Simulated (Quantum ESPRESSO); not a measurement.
## TlCl under changes of volume

One of the cells (28.179 Å³/atom); the others are scaled copies at fixed shape and fractional positions:

```
CELL_PARAMETERS angstrom
3.83400 0.00000 0.00000
0.00000 3.83400 0.00000
0.00000 0.00000 3.83400
ATOMIC_POSITIONS crystal
Tl 0.00000 0.00000 0.00000
Cl 0.50000 0.50000 0.50000
```

```yaml
Program: Quantum ESPRESSO 7.5
Functional: rev-vdW-DF2
Potentials_or_basis: PseudoDojo 0.4.1 SR PBE standard
Cutoff: 844 eV
Density_cutoff: 3374 eV
k_mesh: 7 × 7 × 7
Occupations: fermi-dirac, width 0.05 eV
Spin: no spin polarisation
```

```tsv
volume (Å³/atom)	energy over the lowest point (meV/atom)	pressure (GPa)	gap on the mesh (eV)
26.488	8.76	1.8	2.44
27.052	3.53	1.1	2.47
27.615	?	?	?
28.179	0.00	-0.1	2.52
28.743	1.16	-0.6	2.54
29.306	3.99	-1.0	2.56
29.870	8.28	-1.4	2.58
```

Problem. What does the run at 27.615 Å³/atom give?

Solution. Energy over the lowest point 0.71 meV/atom; pressure 0.5 GPa; gap on the mesh 2.49 eV.

Worked out: A Birch-Murnaghan fit of order 3 (a polynomial in V^(-2/3)) to the other rows has its minimum at 28.10 Å³/atom with B0 = V·E''(V) = 27 GPa and B' = 5.1. It gives 0.71 meV/atom at 27.615 Å³/atom, against the run's 0.71, and -dE/dV = 0.5 GPa, against 0.5. A straight line through the other rows of the gap, of slope 1.16 eV per unit of ln V (its deformation potential), gives 2.49 eV, against the run's 2.49.

Energies are extrapolated to zero smearing.

Caveats: the potentials were made for another functional, which shifts forces and pressure; spin-orbit coupling is left out, which as a rule narrows the gap of such compounds by several tenths of an eV; an odd mesh through Γ misses points on the zone boundary, where band edges often lie.

Run times: 7 timed runs behind this (rev-vdW-DF2 single point; inputs of 2 atoms) needed 66 to 71 s of wall time each (median 69 s), on one thread of Intel Xeon 6975P-C (Granite Rapids). Launch command: `OMP_NUM_THREADS=1 pw.x -in pw.in > pw.out`. The hosts were shared with other jobs, which can slow a run.
